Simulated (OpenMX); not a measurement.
# TaF3 (Pm-3m) in OpenMX: a series of runs

One crystal, TaF3, is run at these levels: PBE; tasks: band structure.

All numbers are computed with OpenMX 3.8.5; they aren't measurements. Logs are shortened: lines on timing, memory, paths and dates and some standing lists are left out, and cuts for length are marked.

## Step 1: Starting point

Symmetry: Pm-3m, No. 221, cubic system. Conventional cell: a = 3.901 Å, b = 3.901 Å, c = 3.901 Å, α = 90.00°, β = 90.00°, γ = 90.00°. Ta (site symmetry m-3m) is surrounded by 6 F at 1.95 Å. F (site symmetry 4/mmm) is surrounded by 2 Ta at 1.95 Å.

## Step 2: Band structure, PBE, non-collinear spin, zero start

File TaF3.dat:

```
System.CurrrentDirectory             ./
System.Name                          TaF3
DATA.PATH                            ./DFT_DATA13
level.of.stdout                      1
level.of.fileout                     0
Species.Number                       2
<Definition.of.Atomic.Species
  Ta  Ta7.0-s3p2d2f1         Ta_PBE13
  F   F6.0-s2p2d1            F_PBE13
Definition.of.Atomic.Species>

Atoms.Number                         4
Atoms.SpeciesAndCoordinates.Unit     FRAC
<Atoms.SpeciesAndCoordinates
    1  Ta    0.0000000000    0.0000000000    0.0000000000   6.500  6.500     0.00    0.00    0.00    0.00  0  off
    2  F     0.0000000000    0.0000000000    0.5000000000   3.500  3.500     0.00    0.00    0.00    0.00  0  off
    3  F     0.0000000000    0.5000000000    0.0000000000   3.500  3.500     0.00    0.00    0.00    0.00  0  off
    4  F     0.5000000000    0.0000000000    0.0000000000   3.500  3.500     0.00    0.00    0.00    0.00  0  off
Atoms.SpeciesAndCoordinates>

Atoms.UnitVectors.Unit               Ang
<Atoms.UnitVectors
     3.9012000000    0.0000000000    0.0000000000
     0.0000000000    3.9012000000    0.0000000000
     0.0000000000    0.0000000000    3.9012000000
Atoms.UnitVectors>

scf.XcType                           GGA-PBE
scf.SpinPolarization                 nc
scf.ElectronicTemperature            580.226
scf.energycutoff                     400.0
scf.maxIter                          100
scf.EigenvalueSolver                 band
scf.Kgrid                            5 5 5
scf.Mixing.Type                      rmm-diisk
scf.Init.Mixing.Weight               0.05
scf.Min.Mixing.Weight                0.001
scf.Max.Mixing.Weight                0.3
scf.Mixing.History                   25
scf.Mixing.StartPulay                8
scf.criterion                        1.0e-7
MD.Type                              nomd
Band.dispersion                      on
Band.Nkpath                          6
<Band.kpath
   11   0.000000  0.000000  0.000000    0.000000  0.500000  0.000000  G X
   11   0.000000  0.500000  0.000000    0.500000  0.500000  0.000000  X M
   15   0.500000  0.500000  0.000000    0.000000  0.000000  0.000000  M G
   18   0.000000  0.000000  0.000000    0.500000  0.500000  0.500000  G R
   15   0.500000  0.500000  0.500000    0.000000  0.500000  0.000000  R X
   11   0.500000  0.500000  0.000000    0.500000  0.500000  0.500000  M R
Band.kpath>
```

Potentials or basis: OpenMX 2013 PBE set, Ta7.0-s3p2d2f1, F6.0-s2p2d1, grid cutoff 400 Ry.

The run is started by

```bash
$ openmx TaF3.dat -nt 1 > TaF3.std
```

TaF3.out:

```text
Required cutoff energy (Ryd) for 3D-grids = 400.0000
      Used cutoff energy (Ryd) for 3D-grids = 418.3966, 418.3966, 418.3966
  Num. of grids of a-, b-, and c-axes = 48, 48, 48

  Num.Grid1.    48
  Num.Grid2.    48
  Num.Grid3.    48

  Cell_Volume =    400.673992859337 (Bohr^3)
  GridVol     =      0.003622992557 (Bohr^3)
  Cell vectors (bohr) of the grid cell (gtv)
    gtv_a =  0.153587479722,  0.000000000000,  0.000000000000
    gtv_b =  0.000000000000,  0.153587479722,  0.000000000000
    gtv_c =  0.000000000000,  0.000000000000,  0.153587479722
    |gtv_a| =  0.153587479722
    |gtv_b| =  0.153587479722
    |gtv_c| =  0.153587479722

***********************************************************

***********************************************************
                  SCF history at MD= 1
***********************************************************

   SCF=   1  NormRD=  1.000000000000  Uele= -30.764046745688
   SCF=   2  NormRD=  3.259724965965  Uele= -30.576008617128
   SCF=   3  NormRD=  3.225295519244  Uele= -30.562510900972
   SCF=   4  NormRD=  1.636616075286  Uele= -29.931640853816
   SCF=   5  NormRD=  0.762046738355  Uele= -29.470876698372
   SCF=   6  NormRD=  0.504205908777  Uele= -29.258496307342
   SCF=   7  NormRD=  0.356676014963  Uele= -29.156859688207
   SCF=   8  NormRD=  0.145087403283  Uele= -29.097772247108
   SCF=   9  NormRD=  0.007304758419  Uele= -28.986891873163
   SCF=  10  NormRD=  0.007016546243  Uele= -28.989019072070
   SCF=  11  NormRD=  0.000318122909  Uele= -28.990339877121
   SCF=  12  NormRD=  0.000084909083  Uele= -28.989807571443
   SCF=  13  NormRD=  0.000008545234  Uele= -28.989953601169
   SCF=  14  NormRD=  0.000001801032  Uele= -28.989968168932
   SCF=  15  NormRD=  0.000000407419  Uele= -28.989970503961
   SCF=  16  NormRD=  0.000000006953  Uele= -28.989971318679
   SCF=  17  NormRD=  0.000000000603  Uele= -28.989971306263

***********************************************************
        Total energy (Hartree) at MD = 1
***********************************************************

  Uele.        -28.989971306263

  Ukin.         72.254654406168
  UH0.       -1473.718133843205
  UH1.           0.030629330374
  Una.         -66.475872527790
  Unl.          -7.459607057386
  Uxc0.        -17.233022702679
  Uxc1.        -17.233022702679
  Ucore.      1367.287758690933
  Uhub.          0.000000000000
  Ucs.           0.000000000000
  Uzs.           0.000000000000
  Uzo.           0.000000000000
  Uef.           0.000000000000
  UvdW           0.000000000000
  Utot.       -142.546616406264

  Note:
[... 19 lines left out ...]
  (see also PRB 72, 045121(2005) for the energy contributions)

  Chemical potential (Hartree)      -0.074124207548

***********************************************************
           Eigenvalues (Hartree) of SCF KS-eq.
***********************************************************

   Chemical Potential (Hatree) =  -0.07412420754829
   Number of States            =  33.99999999999997
   Eigenvalues

   kloop=0
   k1=  -0.40000 k2=  -0.40000 k3=  -0.40000

    1   -2.63822913222426
    2   -2.63822913222426
    3   -1.46484728123810
[... 257 lines left out ...]
  dyz         0    0.412350442  0.412350442   0.824700884   0.000000000   130.2093    0.9754
   sum over m      1.599608994  1.599608994   3.199217987   0.000000000
  d3z^2-r^2   1   -0.011689212 -0.011689212  -0.023378423   0.000000000    90.0000    0.0000
  dx^2-y^2    1   -0.011689388 -0.011689388  -0.023378775   0.000000000    90.0000    0.0000
  dxy         1   -0.015255066 -0.015255066  -0.030510133   0.000000000    90.0000    0.0000
  dxz         1   -0.015255069 -0.015255069  -0.030510138   0.000000000    90.0000    0.0000
  dyz         1   -0.015255069 -0.015255069  -0.030510138   0.000000000    90.0000    0.0000
   sum over m     -0.069143804 -0.069143804  -0.138287607   0.000000000
   sum over m+mul  1.530465190  1.530465190   3.060930380   0.000000000
  f5z^2-3r^2  0    0.044805750  0.044805750   0.089611500   0.000000000    90.0000    0.0000
  f5xz^2-xr^2 0    0.036009114  0.036009114   0.072018228   0.000000000    90.0000    0.0000
  f5yz^2-yr^2 0    0.036009114  0.036009114   0.072018228   0.000000000    90.0000    0.0000
  fzx^2-zy^2  0    0.030731115  0.030731115   0.061462231   0.000000000    90.0000    0.0000
  fxyz        0    0.000309223  0.000309223   0.000618445   0.000000000    90.0000    0.0000
  fx^3-3*xy^2 0    0.039527676  0.039527676   0.079055352   0.000000000    90.0000    0.0000
  f3yx^2-y^3  0    0.039527676  0.039527676   0.079055352   0.000000000    90.0000    0.0000
   sum over m      0.226919667  0.226919667   0.453839334   0.000000000
   sum over m+mul  0.226919667  0.226919667   0.453839334   0.000000000

    2    F          Up spin      Down spin     Sum           Diff           Angles(Deg)
            multiple
  s           0    0.942058657  0.942058657   1.884117313   0.000000000    90.0000    0.0000
   sum over m      0.942058657  0.942058657   1.884117313   0.000000000
  s           1   -0.001910955 -0.001910955  -0.003821909   0.000000000    90.0000    0.0000
   sum over m     -0.001910955 -0.001910955  -0.003821909   0.000000000
   sum over m+mul  0.940147702  0.940147702   1.880295404   0.000000000
  px          0    0.929077356  0.929077356   1.858154712   0.000000000    90.0000    0.0000
  py          0    0.929077356  0.929077356   1.858154712   0.000000000    90.0000    0.0000
  pz          0    0.836715994  0.836715994   1.673431989   0.000000000    90.0000    0.0000
   sum over m      2.694870706  2.694870706   5.389741412   0.000000000
  px          1   -0.000976890 -0.000976890  -0.001953781   0.000000000    90.0000    0.0000
  py          1   -0.000976890 -0.000976890  -0.001953781   0.000000000    90.0000    0.0000
  pz          1   -0.002390144 -0.002390144  -0.004780289   0.000000000    90.0000    0.0000
[... 44 lines left out ...]
   sum over m      2.694870719  2.694870719   5.389741439   0.000000000
  px          1   -0.002390143 -0.002390143  -0.004780287   0.000000000    90.0000    0.0000
  py          1   -0.000976886 -0.000976886  -0.001953773   0.000000000    90.0000    0.0000
  pz          1   -0.000976890 -0.000976890  -0.001953779   0.000000000    90.0000    0.0000
   sum over m     -0.004343919 -0.004343919  -0.008687839   0.000000000
   sum over m+mul  2.690526800  2.690526800   5.381053600   0.000000000
  d3z^2-r^2   0    0.000572307  0.000572307   0.001144613   0.000000000    90.0000    0.0000
  dx^2-y^2    0    0.002171409  0.002171409   0.004342818   0.000000000    90.0000    0.0000
  dxy         0    0.006860153  0.006860153   0.013720306   0.000000000    90.0000    0.0000
  dxz         0    0.006860154  0.006860154   0.013720309   0.000000000    90.0000    0.0000
  dyz         0    0.000651511  0.000651511   0.001303022   0.000000000    90.0000    0.0000
   sum over m      0.017115534  0.017115534   0.034231069   0.000000000
   sum over m+mul  0.017115534  0.017115534   0.034231069   0.000000000

***********************************************************
                     Orbital moments
***********************************************************

   Total Orbital Moment (muB)   0.000000000   Angles  (Deg) 78.071632874  97.965845856

          Orbital moment (muB)   theta (Deg)  phi (Deg)
    1   Ta   0.00000            78.08091   97.97070
    2    F   0.00000            78.94809   97.90686
    3    F   0.00000            77.06357   98.51874
    4    F   0.00000            77.95860   97.41617

  Decomposed Orbital Moments

    1   Ta         Orbital Moment(muB)    Angles (Deg)
            multiple
  s           0    0.000000000           90.0000    0.0000
   sum over m      0.000000000           90.0000    0.0000
  s           1    0.000000000           90.0000    0.0000
   sum over m      0.000000000           90.0000    0.0000
  s           2    0.000000000           90.0000    0.0000
   sum over m      0.000000000           90.0000    0.0000
  px          0    0.000000000          102.1797  -90.0000
  py          0    0.000000000          146.9732   -0.0016
  pz          0    0.000000000           90.0001  -82.0045
   sum over m      0.000000000          102.0672  -82.0075
  px          1    0.000000000           77.8509   90.0000
  py          1    0.000000000           32.8352  180.0003
  pz          1    0.000000000           90.0000   97.9115
   sum over m      0.000000000           77.9625   97.9107
  d3z^2-r^2   0    0.000000000           90.0000  -82.1451
  dx^2-y^2    0    0.000000000          130.7454  -82.1420
  dxy         0    0.000000000           91.4468   97.9553
  dxz         0    0.000000000           40.4740  219.9833
  dyz         0    0.000000000           77.9367   89.0746
   sum over m      0.000000000           78.0743   97.9686
  d3z^2-r^2   1    0.000000000           90.0000  -82.0806
  dx^2-y^2    1    0.000000000          130.4185  -82.0949
  dxy         1    0.000000000          113.7903  -82.0478
  dxz         1    0.000000000           95.8591  -86.1560
  dyz         1    0.000000000          101.6147  -73.8294
   sum over m      0.000000000          101.9900  -82.0644
  f5z^2-3r^2  0    0.000000000           90.0002  -82.2275
  f5xz^2-xr^2 0    0.000000000           82.7472  269.9998
  f5yz^2-yr^2 0    0.000000000           47.3819   -0.4347
  fzx^2-zy^2  0    0.000000000           90.3275  -82.0553
  fxyz        0    0.000000000           90.0000    0.0000
  fx^3-3*xy^2 0    0.000000000          112.0569   89.9999
  f3yx^2-y^3  0    0.000000000          161.0678  180.4548
   sum over m      0.000000000          102.2105  -82.2011

    2    F         Orbital Moment(muB)    Angles (Deg)
            multiple
  s           0    0.000000000           90.0000    0.0000
   sum over m      0.000000000           90.0000    0.0000
  s           1    0.000000000           90.0000    0.0000
   sum over m      0.000000000           90.0000    0.0000
  px          0    0.000000000           82.6389   90.0000
  py          0    0.000000000           47.1014  180.0038
  pz          0    0.000000000           90.0000   97.9149
   sum over m      0.000000000           82.7083   97.9150
  px          1    0.000000000           84.4127   90.0000
  py          1    0.000000000           90.0000    0.0000
  pz          1    0.000000000           90.0000   97.7833
   sum over m      0.000000000           84.4639   97.7834
  d3z^2-r^2   0    0.000000000           89.9999   98.0187
[... 34 lines left out ...]
  py          0    0.000000000           21.6744  180.0005
  pz          0    0.000000000           90.0000   94.8806
   sum over m      0.000000000           77.9169   94.8806
  px          1    0.000000000           77.5782   90.0000
  py          1    0.000000000           90.0000    0.0000
  pz          1    0.000000000           90.0000   93.4423
   sum over m      0.000000000           77.5999   93.4423
  d3z^2-r^2   0    0.000000000           89.9998   87.4255
  dx^2-y^2    0    0.000000000            6.7999    0.0000
  dxy         0    0.000000000           82.2157  247.2375
  dxz         0    0.000000000          104.7739  121.2219
  dyz         0    0.000000000          102.0408  -87.6721
   sum over m      0.000000000           97.6104  219.0832

***********************************************************
       xyz-coordinates (Ang) and forces (Hartree/Bohr)
***********************************************************

<coordinates.forces
  4
    1    Ta     0.00000   0.00000   0.00000   0.000000000448  0.000000000000  0.000000000000
    2     F     0.00000   0.00000   1.95060  -0.000000000466 -0.000000000000 -0.000000000000
    3     F     0.00000   1.95060   0.00000  -0.000000000079  0.000000000000  0.000000000000
    4     F     1.95060   0.00000   0.00000   0.000000000102  0.000000000000  0.000000000000
coordinates.forces>

***********************************************************
       Fractional coordinates of the final structure
***********************************************************

     1     Ta     0.00000000000000   0.00000000000000   0.00000000000000
     2      F     0.00000000000000   0.00000000000000   0.50000000000000
     3      F     0.00000000000000   0.50000000000000   0.00000000000000
     4      F     0.50000000000000   0.00000000000000   0.00000000000000
```

It took 10 min on 1 thread of Intel Xeon Platinum 8259CL at 2.50GHz (Skylake/Cascade Lake), shared host; peak memory 1.3 GiB.

What came out:

* Free energy: -3878.9127 eV
* Band gap along the path: none (metal or under the smearing width)
* Net moment: 0.00 μB per cell
* Mulliken charges: Ta +0.89; F -0.30 e

Levels at the corners of the path, in eV from the Fermi level:
```tsv
point	band 30	band 31	band 32	band 33	band 34	band 35	band 36	band 37	band 38	band 39
Γ	-9.23	-9.23	-9.23	-1.17	-1.17	-1.17	-1.17	-1.17	-1.17	0.02
X	-9.23	-9.23	-9.23	-1.08	-1.08	0.46	0.46	0.46	0.46	2.53
M	-9.61	-8.51	-8.51	0.57	0.57	0.57	0.57	1.70	1.70	3.48
Γ	-9.23	-9.23	-9.23	-1.17	-1.17	-1.17	-1.17	-1.17	-1.17	0.02
R	-8.50	-8.50	-8.50	1.91	1.91	1.91	1.91	1.91	1.91	5.02
X|M	-9.23	-9.23	-9.23	-1.08	-1.08	0.46	0.46	0.46	0.46	2.53
R	-8.50	-8.50	-8.50	1.91	1.91	1.91	1.91	1.91	1.91	5.02
```

Caveat: Mulliken charges move with the basis; spin-orbit coupling is left out, which moves the levels of the heavy elements; the basis of atomic orbitals isn't converged, which shifts pressures, moduli and gaps.

## Step 3: Band structure, PBE, non-collinear spin, zero start, spin-orbit coupling

Changes to TaF3.dat since step 2:

```diff
@@ -29,2 +29,3 @@
 scf.SpinPolarization                 nc
+scf.SpinOrbit.Coupling               on
 scf.ElectronicTemperature            580.226
```

Potentials or basis: OpenMX 2013 PBE set, Ta7.0-s3p2d2f1, F6.0-s2p2d1, grid cutoff 400 Ry.

The run is started by

```bash
$ openmx TaF3.dat -nt 1 > TaF3.std
```

Wall time 10 min (1 thread of Intel Xeon Platinum 8259CL at 2.50GHz (Skylake/Cascade Lake), shared host); peak memory 1.3 GiB.

Results (log left out):

| Item | Value |
| --- | --- |
| Band gap along the path | none (metal or under the smearing width) |
| Net moment | 0.00 μB per cell |
| Mulliken charges | Ta +0.86; F -0.29 e |

Levels at the corners of the path, in eV from the Fermi level:
```
point  band 32  band 33  band 34  band 35  band 36  band 37
    Γ    -9.13    -1.36    -1.36    -1.36    -1.36    -0.94
    X    -9.15    -1.15    -1.15     0.28     0.28     0.58
    M    -8.48     0.37     0.37     0.63     0.63     1.71
    Γ    -9.13    -1.36    -1.36    -1.36    -1.36    -0.94
    R    -8.47     1.72     1.72     1.72     1.72     2.16
  X|M    -9.15    -1.15    -1.15     0.28     0.28     0.58
    R    -8.47     1.72     1.72     1.72     1.72     2.16
```

Caveat: Mulliken charges move with the basis; total energies with and without spin-orbit coupling shouldn't be compared in this program; the basis of atomic orbitals isn't converged, which shifts pressures, moduli and gaps.
